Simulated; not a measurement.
Strain response of Al2Ru

Theory: DFT PBEsol, scalar-relativistic, plane waves, PAW. Run with 420 eV cutoff, 12×12×4 k-mesh, Gaussian smearing of 0.10 eV, no spin polarisation.

The relaxed crystal:

```
CELL_PARAMETERS angstrom
3.12136 0.00000 0.00000
0.00000 3.12136 0.00000
0.00000 0.00000 8.42310
ATOMIC_POSITIONS crystal
Al 0.50000 0.50000 0.15908
Al 0.00000 0.00000 0.34092
Al 0.00000 0.00000 0.65908
Al 0.50000 0.50000 0.84092
Ru 0.00000 0.00000 0.00000
Ru 0.50000 0.50000 0.50000
```

Deformation: shear that moves c along a by the strain times its height over the a-b plane, the cell held and the atoms relaxed, all within the symmetry that the strain leaves. Energies are extrapolated to zero smearing.

| strain (%) | ΔE (meV/atom) | a (Å) | b (Å) | c (Å) |
| --- | --- | --- | --- | --- |
| +0.0 | 0.0 | 3.121 | 3.121 | 8.423 |
| +1.0 | 0.7 | 3.121 | 3.121 | 8.424 |
| +2.0 | 3.0 | 3.121 | 3.121 | 8.425 |
| +3.0 | 6.7 | 3.121 | 3.121 | 8.427 |
| +4.0 | 11.8 | 3.121 | 3.121 | 8.430 |
| +6.0 | 26.6 | 3.121 | 3.121 | 8.438 |

What stiffness (1/V) d²E/dε² at zero strain does a cubic fit over all points give?

A cubic fit gives (1/V) d²E/dε² = 174 GPa at zero strain (the shear constant for this plane and direction).

Cost: 6 runs of about 4.8 core-minutes in all, on Intel Xeon Platinum 8259CL (Skylake/Cascade Lake) (shared hosts).